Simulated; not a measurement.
**ZrO₂: hydrostatic pressure series**

Method: DFT PBE, scalar-relativistic, plane waves, PAW. (420 eV cutoff, 8×8×8 k-mesh, Gaussian smearing of 0.02 eV, no spin polarisation)

Reference structure (relaxed):

```
CELL_PARAMETERS angstrom
-2.01560 2.01560 5.38020
2.01560 -2.01560 5.38020
2.01560 2.01560 -5.38020
ATOMIC_POSITIONS crystal
Zr 0.00000 0.00000 0.00000
Zr 0.75000 0.25000 0.50000
O 0.79882 0.79882 0.00000
O 0.20118 0.20118 0.00000
O 0.95118 0.45118 0.50000
O 0.54882 0.04882 0.50000
```

Cell and atoms are relaxed at each pressure within the symmetry of the start, at zero temperature, so transitions that lower the symmetry aren't seen. The k-mesh given is that at zero pressure and may differ at others. a, b and c are the lengths of the cell vectors above. Gaps are Kohn–Sham gaps over the whole zone.

```tsv
P (GPa)	V (Å³/atom)	V/V0	a (Å)	b (Å)	c (Å)
-1	14.66	1.006	6.104	6.104	6.104
0	14.57	1.000	6.089	6.089	6.089
1	14.49	0.994	6.074	6.074	6.074
4	14.25	0.978	6.030	6.030	6.030
12	13.68	0.939	5.910	5.910	5.910
25	12.92	0.886	5.719	5.719	5.719
50	11.68	0.802	5.335	5.335	5.335
90	10.16	0.697	4.867	4.867	4.867
```

Task: What bulk modulus and pressure derivative fit these points?

Result: A third-order Birch–Murnaghan fit gives B0 = 180 GPa and B0' = 2.4.

Task: What does pressure do to the gap?

Result: The gaps are 3.89 eV at -1 GPa, 3.90 eV at 0 GPa, 3.92 eV at 1 GPa, 3.95 eV at 4 GPa, 3.98 eV at 12 GPa, 3.92 eV at 25 GPa, 3.46 eV at 50 GPa, 2.27 eV at 90 GPa.

This form isn't the usual stable structure of the compound.

Cost: 15 of the runs behind this (inputs of 6 atoms) took 25 s to 2.4 min of wall time each (median 62 s), on one thread of Arm Neoverse V1 or Intel Xeon at 2.5 GHz (Skylake/Cascade Lake). For example: PBE cell relaxation, 62 s. Launch command: `dft run input.yaml --threads 1 --pin off --max-ram 2560MiB --backend cpu --events-out ev --progress --plain --runs-dir out`. The hosts were shared with other jobs. The program was a development build.
